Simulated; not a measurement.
## (N,C) mixing in the structure of N

Computed with DFT PBE+D3(BJ), scalar-relativistic, plane waves, PAW. Settings: 420 eV cutoff, 8×4×4 k-mesh, Gaussian smearing of 0.02 eV, no spin polarisation.

Starting point, cell and atoms relaxed:

```
N
1.0
    -1.91094   -3.30985    0.00000
    -5.73283    3.30985    0.00000
     0.00000    0.00000   -7.42282
N
8
Direct
  0.00000 0.66667 0.67576
  0.50000 0.16667 0.67576
  0.00000 0.66667 0.82424
  0.50000 0.16667 0.82424
  0.00000 0.33333 0.17576
  0.50000 0.83333 0.17576
  0.00000 0.33333 0.32424
  0.50000 0.83333 0.32424
```

C takes some of the 8 N sites (atoms counted from 1 in the order above); cell and atoms are relaxed within the symmetry of each ordered start. The mixing energy is per mixed site over the two end members in this structure and cell, which needn't be the stable phases, so a gain doesn't show that the mixture is stable. These are small ordered cells, not random alloys. Gaps are Kohn–Sham gaps over the whole zone.

| x(C) | sites with C | ΔH_mix (meV/site) | V (Å³/atom) | excess V (%) | space group | gap (eV) |
| --- | --- | --- | --- | --- | --- | --- |
| 0.000 | none | 0.0 | 23.47 | 0.00 | P6_3/mmc (194) | 7.11 |
| 0.500 | 1 2 5 6 | 620.1 | 8.16 | -43.92 | Cmc2_1 (36) | metal |
| 0.500 | 1 4 7 8 | 796.1 | 17.65 | 21.26 | Pm (6) | 4.67 |
| 0.750 | 1 2 3 4 5 6 | 212.6 | 8.33 | -17.49 | Cm (8) | metal |
| 0.750 | 1 2 4 6 7 8 | 381.4 | 5.91 | -41.50 | P2/m (10) | 1.85 |
| 1.000 | all | 0.0 | 5.64 | 0.00 | P6_3/mmc (194) | 3.31 |

2 further runs of this set didn't finish or converge.

Cost: 6 runs of about 10 core-minutes in all, on Intel Xeon 6975P-C (Granite Rapids) (shared hosts).